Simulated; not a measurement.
# Zr2Ni: computed properties

Computed with an electronic-structure code, DFT PBE, scalar-relativistic, plane waves, PAW.

Settings: cutoff 420 eV, Γ-centred mesh 10×10×10 on the computed 6-atom cell, Gaussian smearing of 0.10 eV; no spin polarisation.

The structure is relaxed at this level of theory with its symmetry kept. Whether it is the stable form of this composition wasn't checked.

```cif
data_structure
_symmetry_space_group_name_H-M 'I4/mcm'
_symmetry_Int_Tables_number 140
_cell_length_a 6.5014
_cell_length_b 6.5014
_cell_length_c 5.2378
_cell_angle_alpha 90.000
_cell_angle_beta 90.000
_cell_angle_gamma 90.000
_cell_volume 221.39
loop_
_atom_site_label
_atom_site_type_symbol
_atom_site_symmetry_multiplicity
_atom_site_Wyckoff_symbol
_atom_site_fract_x
_atom_site_fract_y
_atom_site_fract_z
_atom_site_occupancy
Zr1 Zr 8 h 0.16326 0.66326 0.50000 1
Ni1 Ni 4 a 0.00000 0.00000 0.75000 1
```

| Item | Value |
| --- | --- |
| Space group | I4/mcm (No. 140) |
| Volume per atom | 18.45 Å³ |
| Formation energy from the elements' standard states (uncorrected) | -0.337 eV/atom |
| Kohn–Sham band gap | none (metal) |
| Density of states at the Fermi level | 7.87 states/eV per cell |
| Löwdin character within 0.5 eV of the Fermi level | Zr 4d 72 %, Ni 3d 13 %, unprojected 7 % |
| Bulk modulus | 119 GPa |
| Its pressure derivative | 4.0 |
| Bader charges (e) | Zr (4 in the cell) 0.65, Ni (2 in the cell) -1.31 |

Spin polarisation was left out, and a magnetic state may lie lower.

A ferromagnetic start lost its moments in a first run, so spin was left out; other magnetic orders weren't tried.

Cost: 8 runs of about 21 core-minutes in all, on Intel Xeon Platinum 8259CL (Skylake/Cascade Lake) (shared hosts).